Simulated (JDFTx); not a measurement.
# CuO (P1) in JDFTx: further runs

Aim: see how the results for CuO move with the level of theory and the settings. Levels: PBE, PBE+U. Tasks: single point.

All numbers are computed with JDFTx 1.7.0 (patched build); they aren't measurements. Logs are shortened: lines on timing, memory, paths and dates and some standing lists are left out, and cuts for length are marked. The log counts tension as positive stress, the text compression.

## 1. The structure

The typed cell holds 2 atoms: a = 2.993 Å, b = 2.993 Å, c = 2.993 Å, α = 60.00°, β = 60.00°, γ = 60.00°.

The cell comes from a database or a generator and needn't be the stable form of this composition.

## 2. Single point, PBE

CuO.in

```
lattice \
    0.0000000000     3.9997187263     3.9997187263 \
    3.9997187263     0.0000000000     3.9997187263 \
    3.9997187263     3.9997187263     0.0000000000
coords-type Lattice
ion Cu     0.0294977200     0.0281008700     0.9080259900 1
ion O      0.4705022800     0.4718991300     0.5919740100 1

ion-species pseudo/Cu.upf
ion-species pseudo/O.upf
elec-cutoff 46 368
elec-ex-corr gga-PBE
kpoint-folding 6 6 6
elec-smearing Fermi 0.0018374661
elec-n-bands 19
electronic-SCF nIterations 100 energyDiffThreshold 1e-09
electronic-minimize nIterations 30 energyDiffThreshold 1e-7
converge-empty-states yes
forces-output-coords Cartesian

dump-name run.$VAR
dump End Ecomponents EigStats BandEigs Kpoints Forces Stress ElecDensity Dtot KEdensity
```

Potentials or basis: PseudoDojo-SR-PBE-0.5-standard with smoothed tails.

Started as:

```
jdftx -c 1 -i CuO.in -o CuO.out
```

Output:

```text
*************** JDFTx 1.7.0 (patched build) ***************

Input parsed successfully to the following command list (including defaults):
[... the input with its defaults ...]

---------- Setting up symmetries ----------

Found 48 point-group symmetries of the bravais lattice
Found 1 space-group symmetries with basis
Applied RMS atom displacement 0 bohrs to make symmetries exact.

---------- Initializing the Grid ----------
R =
[            0      3.99972      3.99972  ]
[      3.99972            0      3.99972  ]
[      3.99972      3.99972            0  ]
unit cell volume = 127.973
G =
[  -0.785453   0.785453   0.785453  ]
[   0.785453  -0.785453   0.785453  ]
[   0.785453   0.785453  -0.785453  ]
Minimum fftbox size, Smin = [  52  52  52  ]
Chosen fftbox size, S = [  54  54  54  ]

---------- Initializing tighter grid for wavefunction operations ----------
R =
[            0      3.99972      3.99972  ]
[      3.99972            0      3.99972  ]
[      3.99972      3.99972            0  ]
unit cell volume = 127.973
G =
[  -0.785453   0.785453   0.785453  ]
[   0.785453  -0.785453   0.785453  ]
[   0.785453   0.785453  -0.785453  ]
Minimum fftbox size, Smin = [  36  36  36  ]
Chosen fftbox size, S = [  36  36  36  ]

---------- Exchange Correlation functional ----------
Initalized PBE GGA exchange.
Initalized PBE GGA correlation.

---------- Setting up pseudopotentials ----------
Width of ionic core gaussian charges (only for fluid interactions / plotting) set to 0

Reading pseudopotential file 'pseudo/Cu.upf':
  'Cu' pseudopotential, 'PBE' functional
  Generated using ONCVPSP code by D. R. Hamann
  19 valence electrons, 4 orbitals, 6 projectors, 1001 radial grid points, with lMax = 2
    3S    l: 0   occupation:  2.0   eigenvalue: -4.215294
    3P    l: 1   occupation:  6.0   eigenvalue: -2.651240
    3D    l: 2   occupation: 10.0   eigenvalue: -0.185165
    4S    l: 0   occupation:  1.0   eigenvalue: -0.169411
  Core radius for overlap checks: 1.70 bohrs.

Reading pseudopotential file 'pseudo/O.upf':
  'O' pseudopotential, 'PBE' functional
  Generated using ONCVPSP code by D. R. Hamann
  6 valence electrons, 2 orbitals, 5 projectors, 936 radial grid points, with lMax = 2
    2S    l: 0   occupation:  2.0   eigenvalue: -0.880572
    2P    l: 1   occupation:  4.0   eigenvalue: -0.331869
  Core radius for overlap checks: 1.39 bohrs.

Initialized 2 species with 2 total atoms.

Folded 1 k-points by 6x6x6 to 216 k-points.

---------- Setting up k-points, bands, fillings ----------
Adding inversion symmetry to k-mesh for non-inversion-symmetric unit cell.
Reduced to 112 k-points under symmetry.
Computing the number of bands and number of electrons
Calculating initial fillings.
nElectrons:  25.000000   nBands: 19   nStates: 112

----- Setting up reduced wavefunction bases (one per k-point) -----
average nbasis = 1907.616 , ideal nbasis = 1906.993

---------- Setting up ewald sum ----------
Optimum gaussian width for ewald sums = 1.816603 bohr.
Real space sum over 1331 unit cells with max indices [  5  5  5  ]
Reciprocal space sum over 2197 terms with max indices [  6  6  6  ]

---------- Allocating electronic variables ----------
Initializing wave functions:  linear combination of atomic orbitals
Note: number of bands (19) exceeds available atomic orbitals (14)
Cu pseudo-atom occupations:   s ( 2 1 )  p ( 6 )  d ( 10 )
O pseudo-atom occupations:   s ( 2 )  p ( 4 )
	FillingsUpdate:  mu: +0.644380910  nElectrons: 25.000000
LCAOMinimize: Iter:   0  F: -201.1474445733668119  |grad|_K:  6.889e-03  alpha:  1.000e+00
	FillingsUpdate:  mu: +0.513998724  nElectrons: 25.000000
LCAOMinimize: Iter:   1  F: -201.4227191225133140  |grad|_K:  1.871e-03  alpha:  3.244e-01  linmin:  2.605e-01  cgtest: -8.360e-01
LCAOMinimize: 	Bad step direction: g.d > 0.
[... 13 lines of inner loops ...]
LCAOMinimize: Iter:   7  F: -201.4395097232491025  |grad|_K:  9.741e-08  alpha:  8.914e-01  linmin:  8.235e-05  cgtest:  2.209e-05
	FillingsUpdate:  mu: +0.494623706  nElectrons: 25.000000
LCAOMinimize: Iter:   8  F: -201.4395097233347371  |grad|_K:  5.754e-08  alpha:  4.371e-01  linmin:  3.997e-03  cgtest: -1.754e-02
LCAOMinimize: Converged (|Delta F|<1.000000e-06 for 2 iters).

-------- Electronic minimization -----------
Will mix electronic density at each iteration.
	FillingsUpdate:  mu: +0.494623706  nElectrons: 25.000000
	FillingsUpdate:  mu: +0.490198192  nElectrons: 25.000000
SCF: Cycle:  0   F: -201.467226926531850   dF: -2.772e-02   |Residual|: 7.570e-02   |deigs|: 7.703e-02
	FillingsUpdate:  mu: +0.500405805  nElectrons: 25.000000
SCF: Cycle:  1   F: -201.469518080445567   dF: -2.291e-03   |Residual|: 3.952e-02   |deigs|: 1.937e-02
	FillingsUpdate:  mu: +0.497759234  nElectrons: 25.000000
SCF: Cycle:  2   F: -201.471509178057744   dF: -1.991e-03   |Residual|: 1.767e-02   |deigs|: 6.743e-03
	FillingsUpdate:  mu: +0.498767230  nElectrons: 25.000000
SCF: Cycle:  3   F: -201.471629042235378   dF: -1.199e-04   |Residual|: 3.629e-03   |deigs|: 1.829e-03
	FillingsUpdate:  mu: +0.498564410  nElectrons: 25.000000
SCF: Cycle:  4   F: -201.471630963885559   dF: -1.922e-06   |Residual|: 8.149e-04   |deigs|: 2.485e-04
	FillingsUpdate:  mu: +0.498664138  nElectrons: 25.000000
SCF: Cycle:  5   F: -201.471631202455512   dF: -2.386e-07   |Residual|: 2.925e-04   |deigs|: 1.128e-04
	FillingsUpdate:  mu: +0.498652030  nElectrons: 25.000000
SCF: Cycle:  6   F: -201.471631248613420   dF: -4.616e-08   |Residual|: 7.883e-05   |deigs|: 7.337e-05
	FillingsUpdate:  mu: +0.498663151  nElectrons: 25.000000
SCF: Cycle:  7   F: -201.471631258210095   dF: -9.597e-09   |Residual|: 2.601e-05   |deigs|: 6.964e-05
	FillingsUpdate:  mu: +0.498659864  nElectrons: 25.000000
SCF: Cycle:  8   F: -201.471631260631710   dF: -2.422e-09   |Residual|: 1.104e-05   |deigs|: 7.791e-05
	FillingsUpdate:  mu: +0.498658877  nElectrons: 25.000000
SCF: Cycle:  9   F: -201.471631261127612   dF: -4.959e-10   |Residual|: 4.215e-06   |deigs|: 6.049e-05
	FillingsUpdate:  mu: +0.498659445  nElectrons: 25.000000
SCF: Cycle: 10   F: -201.471631261272677   dF: -1.451e-10   |Residual|: 2.318e-06   |deigs|: 5.745e-05
SCF: Converged (|Delta E|<1.000000e-09 for 2 iters).

Setting wave functions to eigenvectors of Hamiltonian
Converging empty states (this may take a while): |deigs|: 7.282e-04

# Stress tensor in Cartesian coordinates [Eh/a0^3]:
[ -0.000671863  0.000142833 -0.000119404  ]
[  0.000142833 -0.000644403  -0.00011304  ]
[ -0.000119404  -0.00011304 -0.000556391  ]

# Ionic positions in lattice coordinates:
ion Cu   0.029497720000000   0.028100870000000   0.908025990000000 1
ion O   0.470502280000000   0.471899130000000   0.591974010000000 1

# Forces in Cartesian coordinates:
force Cu   0.011555818640876   0.010472341916116  -0.007192548393907 1
force O  -0.011556466229107  -0.010476345445511   0.007190059632180 1

# Energy components:
   Eewald =     -128.0754165075052242
       EH =       65.0709506382568605
     Eloc =     -177.8636911397280755
      Enl =      -36.1145531657862904
      Exc =      -27.5018288830366480
 Exc_core =        4.6114028433343712
       KE =       98.4024108640529960
-------------------------------------
     Etot =     -201.4707253504119819
       TS =        0.0009059108606887
-------------------------------------
        F =     -201.4716312612726767

IonicMinimize: Iter:   0  F: -201.471631261272677  |grad|_K:  9.916e-03
IonicMinimize: None of the convergence criteria satisfied after 0 iterations.

#--- Lowdin population analysis ---
# oxidation-state Cu +1.088
# oxidation-state O -0.959

Dumping 'run.eigStats' ...
	eMin: -3.626438 at state 0 ( [ +0.000000 +0.000000 +0.000000 ] spin 0 )
	HOMO: +0.498576 at state 4 ( [ +0.000000 +0.166667 +0.000000 ] spin 0 )
	mu  : +0.498659
	LUMO: +0.498701 at state 20 ( [ +0.166667 +0.000000 +0.000000 ] spin 0 )
	eMax: +1.520359 at state 13 ( [ +0.000000 +0.333333 +0.500000 ] spin 0 )
	HOMO-LUMO gap: +0.000126
	Optical gap  : +0.002995 at state 4 ( [ +0.000000 +0.166667 +0.000000 ] spin 0 )
Done!
```

Run time: 3.5 min. Hardware: 1 thread of Arm Neoverse V1, shared host; peak memory 0.21 GiB.

What came out:

```yaml
Free_energy: -5482.3224 eV
Pressure: 18.4 GPa
Largest_force: 0.883 eV/Å
Band_gap_on_the_k_mesh: none (metal or under the smearing width)
Loewdin_charges: Cu +1.09; O -0.96 e
```

Forces on the atoms (eV/Å):
```
Cu   0.594  0.539 -0.370
O   -0.594 -0.539  0.370
```

Levels at points of the mesh, in eV from the Fermi level:
```
           k point  band 9  band 10  band 11  band 12  band 13  band 14  band 15  band 16
(0.00, 0.00, 0.00)   -2.48    -2.45    -0.55    -0.26    -0.23     1.41    16.87    18.06
(0.00, 0.00, 0.50)   -1.91    -1.89    -1.26     1.02     1.04     6.07     8.96    13.81
(0.00, 0.50, 0.00)   -2.10    -2.08    -1.51    -0.39     0.39     6.44     9.12    14.66
(0.00, 0.50, 0.50)   -1.96    -1.79    -1.71    -1.33    -1.27     5.23    11.04    11.22
(0.50, 0.00, 0.00)   -2.10    -2.07    -1.52    -0.38     0.40     6.44     9.12    14.66
(0.50, 0.00, 0.50)   -1.95    -1.79    -1.71    -1.33    -1.25     5.24    11.02    11.21
(0.50, 0.50, 0.00)   -1.89    -1.78    -1.69    -1.29    -1.21     5.26    10.95    11.17
(0.50, 0.50, 0.50)   -2.09    -2.05    -1.52    -0.35     0.45     6.43     9.12    14.66
```

Caveat: the k mesh is coarse (spacing up to 0.43 Å⁻¹), so the values aren't converged; the atomic charges don't sum to the cell's charge; an odd number of electrons without spin polarisation forces a metal; a magnetic or distorted state may lie lower; the run has no spin polarisation; semilocal functionals often make such compounds metallic where correlation or magnetic order opens a gap, which also shifts bond lengths. With open d or f shells a metallic result of PBE can be an artefact of self-interaction; +U or a hybrid may open a gap.

## 3. Single point, PBE+U

CuO.in, as its differences from that of step 2:

```diff
@@ -15,2 +15,3 @@
 elec-n-bands 19
+add-U Cu d 0.036749
 electronic-SCF nIterations 100 energyDiffThreshold 1e-09
@@ -21,2 +22,2 @@
 dump-name run.$VAR
-dump End Ecomponents EigStats BandEigs Kpoints Forces Stress ElecDensity Dtot KEdensity
+dump End Ecomponents EigStats BandEigs Kpoints Forces Stress RhoAtom ElecDensity Dtot KEdensity
```

Potentials or basis: PseudoDojo-SR-PBE-0.5-standard with smoothed tails.

Started as:

```
jdftx -c 1 -i CuO.in -o CuO.out
```

Run time: 3.4 min. Hardware: 1 thread of Arm Neoverse V1, shared host; peak memory 0.21 GiB.

It converged, with:

- Free energy: -5482.1075 eV
- Pressure: 18.5 GPa
- Largest force: 0.921 eV/Å
- Band gap on the k mesh: none (metal or under the smearing width)
- Loewdin charges: Cu +1.07; O -0.94 e

Forces in eV/Å, atoms in the order of the input:
```
Cu   0.616  0.561 -0.393
O   -0.616 -0.561  0.393
```

Stress tensor (GPa, compression positive):
```
19.87 -4.29  3.59
-4.29 19.07  3.41
 3.59  3.41 16.49
```

Levels at points of the mesh, in eV from the Fermi level:
```
           k point  band 10  band 11  band 12  band 13  band 14  band 15  band 16
(0.00, 0.00, 0.00)    -2.67    -0.56    -0.26    -0.23     1.55    17.02    18.23
(0.00, 0.00, 0.50)    -2.10    -1.38     1.05     1.07     6.22     9.09    13.97
(0.00, 0.50, 0.00)    -2.28    -1.65    -0.38     0.40     6.59     9.25    14.82
(0.00, 0.50, 0.50)    -1.99    -1.90    -1.40    -1.33     5.40    11.17    11.39
(0.50, 0.00, 0.00)    -2.28    -1.66    -0.37     0.41     6.58     9.25    14.82
(0.50, 0.00, 0.50)    -1.99    -1.90    -1.39    -1.31     5.40    11.14    11.37
(0.50, 0.50, 0.00)    -1.98    -1.87    -1.35    -1.26     5.42    11.08    11.33
(0.50, 0.50, 0.50)    -2.26    -1.66    -0.33     0.47     6.57     9.25    14.83
```

Eigenvalues of the final occupation matrices:
| site | spin | trace | eigenvalues |
| --- | --- | --- | --- |
| atom 1 Cu | 1 | 4.77 | 0.90 0.90 0.99 0.99 0.99 |

Caveat: the k mesh is coarse (spacing up to 0.43 Å⁻¹), so the values aren't converged; the atomic charges don't sum to the cell's charge; an odd number of electrons without spin polarisation forces a metal; a magnetic or distorted state may lie lower; the run has no spin polarisation; U without spin polarisation on a metal has little footing.

(Continued in part 2 of 2.)
